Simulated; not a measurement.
## YSb across functionals

```yaml
crystal:
  lattice:
    - [0.00000, 3.09500, 3.09500]
    - [3.09500, 0.00000, 3.09500]
    - [3.09500, 3.09500, 0.00000]
  atoms:
    - { symbol: Y, position: [0.50000, 0.50000, 0.50000] }
    - { symbol: Sb, position: [0.00000, 0.00000, 0.00000] }
```

Atom numbers follow the list: Y1, Sb2.

The cell is COD entry 1537612, as deposited and not checked against the literature; nothing was relaxed. It differs from other determinations.

Spin–orbit coupling is left out, though it moves levels of the heavy atoms by tenths of an eV or more.

One fixed cell is solved with several functionals by LAPW (all electrons), scalar-relativistically. A positive pressure means that the functional wants a larger cell.

Sampling and basis: a Γ-centred 11×11×11 k mesh, Fermi–Dirac smearing of 0.03 eV, basis error target 1 meV/atom, no spin polarisation.

```
setting  P (GPa)  lowest level at Γ above −25 eV, from the valence-band top or, without a gap, the Fermi level (eV)
    PBE     0.41                                                                                             -22.93
    LDA        ?                                                                                             -22.82
 PBEsol    -2.19                                                                                             -22.82
 r²SCAN        ?                                                                                             -23.91
```

Task: Give the missing entry: row "LDA", column "P (GPa)".

Result: -3.92.

Task: What belongs in the row "r²SCAN", column "P (GPa)"?

Result: 0.62.

Cost: 4 timed runs behind this (inputs of 2 atoms) took 20 to 24 s of wall time each, on one thread of Arm Neoverse V1 or Arm Neoverse V2. Launch command: `dft run input.yaml --threads 1 --pin off --max-ram 2048MiB --backend cpu --events-out ev --progress --plain --runs-dir out`. The hosts were shared, so the times are rough. The program was a development build.
